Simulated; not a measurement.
# A run on SnAu that went wrong

Intended: SnAu, r2SCAN, plane waves and PAW. The input:

```yaml
crystal:
  lattice:
    - [4.3139984447, 0.0, 0.0]
    - [-2.1569992223, 3.736032245, 0.0]
    - [0.0, 0.0, 5.512]
  atoms:
    - { symbol: Sn, position: [0.3333333333, 0.6666666667, 0.25] }
    - { symbol: Sn, position: [0.6666666667, 0.3333333333, 0.75] }
    - { symbol: Au, position: [0.0, 0.0, 0.0] }
    - { symbol: Au, position: [0.0, 0.0, 0.5] }
basis:
  ecutwfc: 500
kpoints:
  mp_grid: { grid: [12, 12, 8] }
hamiltonian:
  xc: r2scan
  functional: pbe
scf:
  occupations: { method: gaussian, width: 0.1 }
output:
  forces: true
  stress: true
  eigenvalues: true
```

Command:

```bash
dft run input.yaml --threads 1 --pin off --max-ram 2560MiB --backend cpu --events-out ev --progress --plain --runs-dir out
```

From the log:

```text
Error: YAML parse error: error: line 17 column 3: unknown field `functional`, expected one of xc, dispersion, noncollinear_xc, pseudopotentials, hubbard, deformation_potential_offset, integrals
  --> <input>:17:3
   |
15 | hamiltonian:
16 |   xc: r2scan
17 |   functional: pbe
   |   ^ unknown field `functional`, expected one of xc, dispersion, noncollinear_xc, pseudopotentials, hubbard, deformation_potential_offset, integrals
18 | scf:
19 |   occupations: { method: gaussian, width: 0.1 }
   |
```

**Question.** Which fault does the input hold?
A. Cartesian positions typed as fractional ones
B. A Hubbard U on a shell that the atom lacks
C. A total moment locked at a wrong value
D. Two atoms' positions swapped
E. A key that the program doesn't know

**Answer.** E. The parser takes only the keys that it knows. The cure is the key removed, its setting being given under the right name.

Fix:

```diff
 hamiltonian:
-  functional: pbe
```

The mended run converges, with no gap, a pressure of 3.44 GPa.

Time of the mended run: 43 s on 1 thread of Intel(R) Xeon(R) Platinum 8259CL CPU @ 2.50GHz (Skylake/Cascade Lake), with other jobs on the host, peak memory 0.79 GiB.